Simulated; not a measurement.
## Zn$_{3}$P$_{2}$: do energies and stresses tell the same story?

The calculation used an electronic-structure code, DFT r2SCAN, scalar-relativistic, plane waves, PAW.

Settings: cutoff 500 eV, Γ-centred mesh 6×6×6 on the computed 10-atom cell, Gaussian smearing of 0.10 eV; no spin polarisation.

Relaxed cell: Pn-3m, a = 5.647 Å, b = 5.647 Å, c = 5.647 Å, α = 90.00°, β = 90.00°, γ = 90.00°, 10 atoms in the primitive cell. Whether it is the stable form of this composition wasn't checked.

Energies at zero smearing and pressures from the stress tensor, at volumes with shape and atoms relaxed:
```
V (Å³/atom) E − E(first) (meV/atom) P (GPa)
     15.843                     0.00    13.87
     16.383                   -39.17     9.50
     16.923                   -64.77     5.80
     17.463                   -78.88     2.67
     18.003                   -83.26     0.01
     18.543                   -79.40    -2.24
     19.084                   -68.53    -4.15
     19.804                   -44.98    -6.23
```

Check P = −dE/dV between neighbouring volumes, and get the bulk modulus from the pressures alone.

With 1 eV/Å³ = 160.2 GPa:
```csv
middle V (Å³/atom),−ΔE/ΔV (GPa),mean P (GPa)
16.113,11.618,11.681
16.653,7.594,7.647
17.193,4.187,4.232
17.733,1.300,1.338
18.273,-1.146,-1.115
18.814,-3.224,-3.194
19.444,-5.240,-5.190
```

The two differ by 0.06 GPa at most. The mean of two end pressures misses the average over a step by about ΔV² P″/12, up to 0.06 GPa here; with that taken off 0.01 GPa remains. Around V = 18.003 Å³/atom, the two neighbours give B = −V ΔP/ΔV = 18.003 × 4.91 / 1.080 = 81.8 GPa, against B0 = 81.3 GPa from the Birch–Murnaghan fit of the energies.

Cost: 9 runs of about 8.8 core-minutes in all, on Arm Neoverse V2 (shared hosts).